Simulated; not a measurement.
Runs of the program on HgS. Symmetry: F-43m, No. 216, cubic system. The conventional cell has a = 5.852 Å, b = 5.852 Å, c = 5.852 Å, α = 90.00°, β = 90.00°, γ = 90.00°. Hg (site symmetry -43m) has 4 S at 2.53 Å as nearest neighbours. Around S (site symmetry -43m) lie 4 Hg at 2.53 Å. Measurements of this composition are mostly on another form, of space group No. 152.

| task | level | potentials or basis | spin | cell | k mesh | cutoff (eV) | smearing | other keys | gap on the mesh (eV) | pressure (GPa) |
| --- | --- | --- | --- | --- | --- | --- | --- | --- | --- | --- |
| projected density of states | exchange(pbe),correlation(none), exx(left-out) | NC with PseudoDojo standard (PBE files) | off | volume scaled by 1.04 | 8 × 8 × 8 | 898 | gaussian 0.05 eV | basis.xc_grid = 3; hamiltonian.pseudopotentials = kind nc | none | 11.2 |
| electric field gradients | rPW86-PBE | built-in PAW | SOC, no magnetisation | as given | 8 × 8 × 8 | 420 | fermi-dirac 0.01 eV | - | 0.11 | (b) |
| single point | PBE | built-in PAW | off | as given | 8 × 8 × 8 | 420 | fermi-dirac 0.05 eV | - | none | 4.3 |
| electrostatic potential | r2SCANh+D3(BJ) | built-in PAW | off | volume scaled by 1.15 | 5 × 5 × 5 | 500 | gaussian 0.02 eV | - | none | (a) |

Problem. Fill in the values left out.

Solution. (a) -5.9; (b) 6.9.

Caveats: the PAW data sets come from PBE, with cores solved anew for the run's functional, which leaves a small shift of forces and pressure (some runs); the potentials were made for another functional, which shifts forces and pressure (some runs); pairwise dispersion overbinds metals, which lowers pressure and volume (some runs); the dispersion damping was fitted for another functional or another form of the correction (some runs); the thresholds are loose for stress (some runs).

A k mesh can miss the band edges, and rows without SOC leave out spin-orbit coupling on Hg.

A gap of «none» marks a metal or a gap under the smearing width.

Cost: 4 timed runs behind this (inputs of 2 atoms) took 2.2 to 67 s of wall time each, on one thread of Arm Neoverse V2 or Intel Xeon at 2.3 GHz. Among them: PBE single point, 2.2 s. Launch command of the longest: `dft run input.yaml --threads 1 --pin off --max-ram 2560MiB --backend cpu --events-out ev --progress --plain --runs-dir out`. The hosts were shared, so the times are rough. The program was a development build.
